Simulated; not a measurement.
## GeSe under changes of volume

One of the cells (22.567 Å³/atom); the others are scaled copies at fixed shape and fractional positions:

```
Se Ge
1.0
    10.79000    0.00000    0.00000
     0.00000    3.82000    0.00000
     0.00000    0.00000    4.38000
Se Ge
4 4
Direct
  0.14800 0.25000 0.50300
  0.64800 0.25000 0.99700
  0.35200 0.75000 0.00300
  0.85200 0.75000 0.49700
  0.87900 0.25000 0.10600
  0.37900 0.25000 0.39400
  0.62100 0.75000 0.60600
  0.12100 0.75000 0.89400
```

| Quantity | Value |
| --- | --- |
| Program | unnamed code |
| Functional | PBE |
| Potentials or basis | built-in PAW earlier set |
| Cutoff | 820 eV (not typed: the program's choice for these potentials) |
| k mesh | 3 × 7 × 6 |
| Occupations | fermi-dirac, width 0.05 eV |
| Spin | no spin polarisation |

| volume (Å³/atom) | energy over the lowest point (meV/atom) | pressure (GPa) | gap on the mesh (eV) | largest force (eV/Å) |
| --- | --- | --- | --- | --- |
| 21.213 | 57.68 | 7.9 | 0.49 | 0.649 |
| 21.664 | ? | ? | ? | ? |
| 22.115 | 22.80 | 4.6 | 0.59 | 0.351 |
| 22.567 | 11.81 | 3.2 | 0.64 | 0.253 |
| 23.018 | 4.58 | 1.9 | 0.68 | 0.178 |
| 23.469 | 0.75 | 0.8 | 0.72 | 0.147 |
| 23.921 | 0.00 | -0.2 | 0.76 | 0.223 |

Task: What does the run at 21.664 Å³/atom give?

Result: Energy over the lowest point 37.94 meV/atom; pressure 6.2 GPa; gap on the mesh 0.54 eV; largest force 0.487 eV/Å.

Worked out: A Birch-Murnaghan fit of order 3 (a polynomial in V^(-2/3)) to the other rows has its minimum at 23.81 Å³/atom with B0 = V·E''(V) = 53 GPa and B' = 4.3 at fixed shape and positions, which overstates the stiffness. It gives 37.94 meV/atom at 21.664 Å³/atom, against the run's 37.94, and -dE/dV = 6.2 GPa, against 6.2. A straight line through the other rows of the gap, of slope 2.24 eV per unit of ln V, gives 0.54 eV, against the run's 0.54.

Energies are extrapolated to zero smearing.

Caveats: odd divisions of the mesh miss points on the zone boundary, where band edges often lie, so the gap on the mesh can be too wide.

A mesh can miss the band edges. Spin-orbit coupling on Ge, Se is left out.

Run times: 7 timed runs behind this (PBE single point; inputs of 8 atoms) needed 39 to 62 s of wall time each (median 41 s), on 2 threads of Arm Neoverse V2. Launch command: `dft run input.yaml --threads 2 --pin off --max-ram 5120MiB --backend cpu --events-out ev --progress --plain --runs-dir out`. The hosts were shared, so the times are rough. The program was a development build.
